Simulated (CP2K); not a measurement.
The system is LiBr.

```
CELL_PARAMETERS angstrom
3.89001 0.00000 0.00000
1.94500 3.36884 0.00000
1.94500 1.12295 3.17618
ATOMIC_POSITIONS crystal
Br 0.50000 0.50000 0.50000
Li 0.00000 0.00000 0.00000
```

Base run:

| Property | Result |
| --- | --- |
| Program | CP2K 2026.2 |
| Functional | PBE |
| Potentials or basis | all electrons (GAPW); pob-DZVP-rev2 basis |
| Density cutoff | 6803 eV |
| k mesh | 8 × 8 × 8 |
| Occupations | fermi-dirac, width 0.05 eV |
| Spin | no spin polarisation |

Its results: band gap on the k mesh 5.95 eV, direct; pressure -0.2 GPa.

**Question.** The run is repeated on the same cell with these changes: potentials or basis from all electrons (GAPW); pob-DZVP-rev2 basis to all electrons (GAPW); pob-TZVP-rev2 basis; basis sets from Br pob-DZVP-rev2, Li pob-DZVP-rev2 to Br pob-TZVP-rev2, Li pob-TZVP-rev2. What comes out?

**Answer.** Band gap on the k mesh 5.50 eV, direct; pressure 0.0 GPa.

Caveats: all-electron without relativistic terms, which shifts volumes and levels from the 3d row on; the basis of atomic orbitals isn't converged, which shifts pressures, moduli and gaps.

A k mesh can miss the band edges.

Timing: of two timed runs behind this (inputs of 2 atoms), the shorter needed 29 s of wall time and the longer 74 s, on one thread of Arm Neoverse V1. Launch command: `OMP_NUM_THREADS=1 cp2k.psmp -i libr_charges.inp -o libr_charges.out`. The hosts were shared with other jobs, which can slow a run.
